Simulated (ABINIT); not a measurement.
TaAl3, 4 atoms in the cell. It takes space group I4/mmm (No. 139, tetragonal). The conventional cell has a = 3.841 Å, b = 3.841 Å, c = 8.540 Å, α = 90.00°, β = 90.00°, γ = 90.00°. Ta (site symmetry 4/mmm) is surrounded by 12 Al at 2.72 to 2.87 Å. Al (site symmetry -4m2) is surrounded by 8 Al at 2.72 to 2.87 Å and 4 Ta at 2.87 Å. Al (site symmetry 4/mmm) has 4 Ta at 2.72 Å and 8 Al at 2.87 Å as nearest neighbours. 

| Property | Result |
| --- | --- |
| Program | ABINIT 10.8.3 (patched build) |
| Task | band structure |
| Functional | PBEsol |
| Potentials or basis | PseudoDojo NC SR PBEsol v0.4.1 standard |
| Cutoff | 789 eV |
| k mesh | 10 × 10 × 10 |
| Occupations | fermi-dirac, width 0.05 eV |
| Spin | no spin polarisation |

Potentials or basis: PseudoDojo NC SR PBEsol v0.4.1 standard.

Launch:

```bash
$ mpirun --bind-to none -np 4 abinit run.abi > log 2>&1
```

Hardware: 4 MPI ranks on Arm Neoverse V2, with other jobs on the host.

Question: How long does it take, and how much memory?

Answer: Run time: 2.5 min on 4 MPI ranks on Arm Neoverse V2 (shared host), peak memory 0.56 GiB a rank. Counts: scf iterations 9, mpi ranks 4, k points 102, bands 15, plane waves 3192.
